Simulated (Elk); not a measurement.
## A series in volume per atom on Sb

All results are calculated (Elk 11.2.3 patched). All-electron APW+lo DFT of a crystal at fixed atoms; charges and moments inside the muffin-tin spheres and between them, moments signed along the start.

Cell of the first row (space group I4/mmm, No. 139):
```
Sb
1.0
     -1.4743     1.4743     2.4294
      1.4743    -1.4743     2.4294
      1.4743     1.4743    -2.4294
Sb
1
Direct
  0.00000 0.00000 0.00000
```

Settings of every row: method all-electron APW+lo; functional PBE; relativity scalar; k mesh 15x15x15; filling fermi-dirac; smearing width 0.0544 eV; radius times cutoff 8; density cutoff 16 1/bohr; wave l max 10; potential l max 7; inner l max 3; radial mesh scale 2; empty states per atom 8; radial step 4; loop limit 120; point nuclei yes; added local orbitals none.

Atom:
```
element  start moment (sign of the seed field)  sphere radius (Å)
     Sb                                      0             1.3759
```

Limits: no spin-orbit coupling on heavy atoms.

```
row  volume per atom (Å³)  interstitial charge (electrons)
  1                21.121                           1.8697
  2                21.132                           1.8704
  3                 21.57                           1.8977
  4                21.795                           1.9110
  5                 22.02                           1.9239
  6                22.469                           1.9483
  7                22.694                           1.9599
  8                22.918                           1.9711
  9                23.143                           1.9819
 10                23.368                                ?
 11                23.817                           2.0125
```

Question: what interstitial charge should row 10 give?

Worked fit of interstitial charge. Take t = volume per atom − 22, in Å³. The shown rows have t = -0.879, -0.868, -0.43, -0.205, 0.02, 0.469, 0.694, 0.918, 1.143, 1.817. Least squares give interstitial charge = 1.92262 + 0.056588 × t − 0.003969 × t² electrons; a straight line predicts inner rows, each left out in turn, worse (root mean square 0.0026 against 0.00017 electrons). The rows lie off it by -0.0001, -0.0001, 0.0001, 0.0001, 0.0001, 0.0000, -0.0001, -0.0001, -0.0002, 0.0002. The withheld row has t = 1.368, so the fit gives 1.92262 + 0.056588 × (1.368) − 0.003969 × (1.368)² = 1.9926 electrons.

The calculation gave 1.9925 electrons. The fit lies 0.0001 electrons (0.07 % of the column's range) above it, one unit of the last digit.

Cost: 11 timed runs behind this took 22 to 73 s of wall time each (median 49 s), on one thread of Arm Neoverse N1 (where recorded). Launch command of the longest: `OMP_NUM_THREADS=1 elk`. Some hosts were shared, so the times are rough.
